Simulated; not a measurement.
## Computed properties of SO6I2 (C2/c)

All numbers come from an electronic-structure code. Calculated for a static, non-magnetic cell.

An 18-atom cell of SO6I2 (C2/c) from a materials database, relaxed with r2SCAN+rVV10. S has 4 O at 1.48–1.49 Å; I has 4 O at 1.97–2.41 Å; O has 1 S at 1.48 Å and 1 I at 2.41 Å; O has 1 S at 1.49 Å and 1 I at 2.37 Å; O has 2 I at 1.97–1.99 Å.

Space group C2/c (No. 15). a = 15.199 Å, b = 4.680 Å, c = 9.828 Å, α = 90.00°, β = 125.18°, γ = 90.00°
```tsv
atom	site	symmetry	x	y	z
S	4e	2	0.0000	0.8146	0.2500
I	8f	1	0.8365	0.2898	0.2469
O	8f	1	0.9786	0.6383	0.3529
O	8f	1	0.9053	0.9973	0.1313
O	8f	1	0.2158	0.4900	0.6416
```

Band edges at fixed r2SCAN+rVV10 geometry:
```tsv
level	k mesh	gap (eV)	kind	edges	least direct gap (eV)
PBE	6×6×4	1.90	indirect	Y₂ → Γ	2.06
PBE+SOC	6×6×4	1.85	indirect	Γ–V₂ (0.33) → Γ	1.96
r2SCAN	6×6×4	2.23	indirect	Y₂ → Γ	2.37
HSE06	4×4×2	3.09	indirect	Y₂ → Γ	3.23
PBE0	4×4×2	3.82	indirect	Y₂ → Γ	3.96
```
PBE: smearing of 0.02 eV; the others have fixed occupations.
Wave cutoffs: 420 eV, 500 eV (r2SCAN).

HSE06 gives an indirect gap of 3.09 eV, from Y₂ to Γ; the least direct gap is 3.23 eV at Γ–C (0.10 of the way from Γ). Spin-orbit coupling changes the PBE gap by -0.04 eV, to 1.85 eV.

r2SCAN covers 28 % of the step from PBE to HSE06. Spin-orbit coupling moves the least or the direct gap by up to 0.10 eV, so it is at the margin where a tenth of an eV counts. Among these functionals the gap stays indirect.

Only the levels marked +SOC include spin-orbit coupling.

The meshes of the hybrids are coarse, so their gaps aren't converged to the digits shown.

Time and hardware: 7 timed runs behind this (inputs of 18 atoms) took 7 to 85 s of wall time each (median 45 s), on one NVIDIA H100 GPU, with 4 threads of AMD EPYC 7R13 (Zen 3). For example: PBE band structure, 7 s; r2SCAN single point, 8.4 s; r2SCAN+rVV10 relaxation, 54 s; PBE0 single point, 61 s; HSE06 single point, 85 s. The times give a sense of scale, and aren't a controlled comparison. The hosts were shared, and the program was a development build.
